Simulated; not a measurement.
# MgTe (P6_3/mmc) under strain

MgTe (P6_3/mmc) from a database of computed structures, relaxed with r2SCAN in a plane-wave code. It is hexagonal, P6_3/mmc (No. 194); a = 4.210 Å, c = 6.861 Å in the conventional setting, 26.33 Å³ an atom. Mg has 6 Te at 2.98 Å; Te has 6 Mg at 2.98 Å.

The axes x, y and z are those of this cell:
```xyz
4
Lattice="4.2103 0.0000 0.0000 -2.1051 3.6462 0.0000 0.0000 0.0000 6.8609" Properties=species:S:1:pos:R:3 pbc="T T T"
Mg    0.0000    0.0000    3.4305
Mg    0.0000    0.0000    0.0000
Te    0.0000    2.4308    1.7152
Te    2.1051    1.2154    5.1457
```

Unstrained: PBE gives an indirect gap of 0.853 eV, from Γ to K; the least direct gap is 1.886 eV at Γ. With r2SCAN the valence top lies at Γ and the conduction bottom at K, 1.398 eV higher; the smallest vertical gap, at Γ, is 2.719 eV. With HSE06 the valence top lies at Γ and the conduction bottom at K, 1.498 eV higher; the smallest vertical gap, at Γ, is 2.720 eV. Meshes: PBE 12×12×4, r2SCAN 12×12×4, HSE06 6×6×4. Strains are changes of length per length, and xy shears are angles. After each strain the atoms were relaxed again with r2SCAN within the symmetry that the strain leaves, so tilts or polar shifts that break it weren't tested; points keep the names that they have in the unstrained zone. The values are computed, spin-unpolarised, and not measurements.

Changes of the least gap in eV (an overlap counts as a negative gap):

| strain | volume change (%) | space group | PBE | r2SCAN | HSE06 | energy rise, r2SCAN (meV/atom) |
| --- | --- | --- | --- | --- | --- | --- |
| xy shear, engineering strain (angle) +4.13 % | 0.0 | P2_1/m | +0.013 | +0.013 | +0.013 | 3.3 |
| biaxial -4.8 % in x and y, z held | -9.4 | P6_3/mmc | -0.146 | -0.163 | -0.126 | 51.4 |
| epitaxial -2.06 % in the xy plane, free normal strain +1.07 % | -3.0 | P6_3/mmc | -0.046 | -0.053 | -0.028 | 7.6 |
| uniaxial +2.57 % along x | +2.6 | Cmcm | -0.055 | -0.056 | -0.061 | 4.5 |

Xy shear, engineering strain (angle) +4.13 %. HSE06: the gap goes from 1.498 to 1.511 eV (+0.013 eV); the edges go from Γ → K to Γ → (1/3, 0.344, 0). Stress change with r2SCAN, compression positive: xx +0.05, yy +0.13, zz +0.02, xy -0.99 GPa.

Biaxial -4.8 % in x and y, z held. HSE06: the gap goes from 1.498 to 1.372 eV (-0.126 eV); the edges go from Γ → K to Γ–M (0.13) → K. Stress change with r2SCAN, compression positive: xx +7.35, yy +7.35, zz +3.30 GPa.

Epitaxial -2.06 % in the xy plane, free normal strain +1.07 %. HSE06: the gap goes from 1.498 to 1.470 eV (-0.028 eV); the edges go from Γ → K to Γ–M (0.16) → K. Stress change with r2SCAN, compression positive: xx +2.43, yy +2.43, zz +0.03 GPa.

Uniaxial +2.57 % along x, other directions held. HSE06: the gap goes from 1.498 to 1.437 eV (-0.061 eV); the edges go from Γ → K to Γ → (0.326, 0.336, 0). Stress change with r2SCAN, compression positive: xx -1.98, yy -0.93, zz -0.62 GPa.

No spin-orbit coupling is included; it can move band edges with weight on the heavy atoms by tenths of an eV.

Where an edge lies off the special points, it is a point of the mesh or the k point where a search put PBE's edge or least direct gap, reused for the other functionals, whose own edges may lie a little apart.

Coordinates of k points refer to the reciprocal vectors of the primitive cell of the runs.

The meshes of the hybrids are coarse, so their gaps aren't converged to the digits shown.

Wall-clock times with 4 atoms in the input: PBE single point (5 runs), 3.1 to 11 s each; r2SCAN single point (5 runs), 8 to 32 s each; HSE06 single point (5 runs), 78 s to 2.6 min each. They ran on 4 threads of Arm Neoverse V1. Launch command: `dft run input.yaml --threads 4 --pin off --max-ram 4608MiB --backend cpu --events-out ev --progress --plain --runs-dir out`. The times give a sense of scale, and aren't a controlled comparison. The hosts were shared, and the program was a development build.
